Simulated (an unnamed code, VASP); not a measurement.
# Two plane-wave programs on SnS

```xyz
2
Lattice="0.0000 2.9382 2.9382 2.9382 0.0000 2.9382 2.9382 2.9382 0.0000" Properties=species:S:1:pos:R:3 pbc="T T T"
Sn    2.9382    2.9382    2.9382
S     0.0000    0.0000    0.0000
```

Change from the starting cell: volume scaled by 1.04.

Alike in both runs: task single point; functional PBEsol; k mesh 8 × 8 × 8; occupations fermi-dirac, width 0.05 eV; no spin polarisation.

|  | VASP | unnamed code |
| --- | --- | --- |
| version | VASP 6.6.1 | unnamed code |
| potentials or method | VASP PAW PBE potentials, release 64 (Sn_d, S) | unnamed-code PAW |
| plane-wave cutoff (eV) | 520 | 420 |
| valence electrons in the cell | 20 | 20 |

```csv
,VASP,unnamed code,unnamed code less VASP
gap on the k mesh at the Fermi level (eV),0.53,0.53,+0.001
least direct gap on the mesh (eV),0.53,0.53,+0.001
pressure (GPa),-3.8,-3.8,+0.01
```

With one functional, cell and mesh, what is left measures potentials, basis and numerics.

Caveats: spin-orbit coupling is left out, which moves the levels of the heavy elements; the PAW data sets were made with another functional, which shifts forces and pressure a little (VASP); the PAW data sets come from PBE, with cores solved anew for the run's functional, which leaves a small shift of forces and pressure (unnamed code). A k mesh can miss the band edges.

Time and hardware:

|  | VASP | unnamed code |
| --- | --- | --- |
| wall time | not given | 2 s |
| run on | 1 core | 1 thread |
| processor | Intel Xeon Platinum 8488C (Sapphire Rapids) | Intel Xeon at 2.3 GHz |
| launch command | `mpirun -np 1 vasp_std > vasp.out` | `dft run input.yaml --threads 1 --pin off --max-ram 3584MiB --backend cpu --events-out ev --progress --plain --runs-dir out` |

Each run was timed once on a host shared with other jobs, which can slow it. A run may also have computed things that aren't shown. The unnamed code was a development build. These times show the scale of the cost.
